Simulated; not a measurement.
# CuCl2: the effect of functional

CuCl2:

```xyz
3
Lattice="4.5801 0.0000 0.0000 0.0000 4.5801 0.0000 0.0000 0.0000 4.3745" Properties=species:S:1:pos:R:3 pbc="T T T"
Cu    0.0000    0.0000    0.0000
Cl    0.0000    2.2901    0.0000
Cl    2.2901    0.0000    0.0000
```

Measurements of this composition are mostly on another form, of space group No. 12.

The cell isn't the ideal one: volume scaled by 1.04.

Alike in all runs:

```yaml
Program: an electronic-structure code
Task: single point
Potentials_or_basis: built-in PAW
k_mesh: 6 × 6 × 6
Occupations: fermi-dirac, width 0.05 eV
Spin: no spin polarisation
```

| functional | cutoff | pressure (GPa) |
| --- | --- | --- |
| LDA | 420 eV (not typed: the program's choice for these potentials) | -4.3 |
| PBEsol | 420 eV (not typed: the program's choice for these potentials) | ? |
| r2SCAN | 500 eV (not typed: the program's choice for these potentials) | -2.0 |

Q: What does the run with functional PBEsol give?

A: Pressure -2.7 GPa.

Caveats: an odd number of electrons without spin polarisation forces a metal; a magnetic or distorted state may lie lower; the run has no spin polarisation; the PAW data sets come from PBE, with cores solved anew for the run's functional, which leaves a small shift of forces and pressure; this functional lacks dispersion, which binds the layers, so the pressure and a relaxed spacing across them are unreliable (some runs).

Runs at the PBE level aren't shown here.

Wall times with 3 atoms in the input: PBEsol single point, 3.9 s; LDA single point, 4.3 s; r2SCAN single point, 12 s. They ran on one thread of Intel Xeon at 2.3 GHz. Launch command: `dft run input.yaml --threads 1 --pin off --max-ram 3584MiB --backend cpu --events-out ev --progress --plain --runs-dir out`. The times give a sense of scale, and aren't a controlled comparison. The hosts were shared, so the times are rough. The program was a development build.
